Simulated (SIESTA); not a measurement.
## NbB2 under changes of volume

One of the cells (9.271 Å³/atom); the others are scaled copies at fixed shape and fractional positions:

```
Nb B
1.0
     3.10644    0.00000    0.00000
    -1.55322    2.69025    0.00000
     0.00000    0.00000    3.32789
Nb B
1 2
Direct
  0.00000 0.00000 0.00000
  0.66667 0.33333 0.50000
  0.33333 0.66667 0.50000
```

* Program: SIESTA 5.4.2
* Functional: PBEsol
* Potentials or basis: PseudoDojo 0.4 standard (PBEsol files)
* Basis: DZP (energy shift 0.003 Ry; two zetas on semicore shells)
* Grid cutoff: 800 Ry
* Energy shift: 0.003 Ry
* k mesh: 10 × 10 × 8
* Occupations: fermi-dirac, width 0.05 eV
* Spin: no spin polarisation

```csv
volume (Å³/atom),energy over the lowest point (meV/atom),pressure (GPa)
8.543,44.34,24.8
8.725,21.01,16.6
8.907,6.42,9.3
9.271,0.00,-3.3
9.452,?,?
9.634,19.52,-13.4
```

**Question.** What does the run at 9.452 Å³/atom give?

**Answer.** Energy over the lowest point 6.89 meV/atom; pressure -8.7 GPa.

Worked out: A Birch-Murnaghan fit of order 3 (a polynomial in V^(-2/3)) to the other rows has its minimum at 9.17 Å³/atom with B0 = V·E''(V) = 303 GPa and B' = 3.9 at fixed shape and positions, which overstates the stiffness. It gives 6.81 meV/atom at 9.452 Å³/atom, against the run's 6.89, and -dE/dV = -8.7 GPa, against -8.7.

Energies are extrapolated to zero smearing.

Caveats: the basis of atomic orbitals isn't converged, which shifts pressures, moduli and gaps.

Run times: 6 timed runs behind this (PBEsol single point; inputs of 3 atoms) took 1.9 to 3 min of wall time each (median 2.3 min), on one thread of AMD EPYC 9R45 (Zen 5). Launch command of the longest: `siesta NbB2.fdf > NbB2.out 2>&1`. The hosts were shared, so the times are rough.
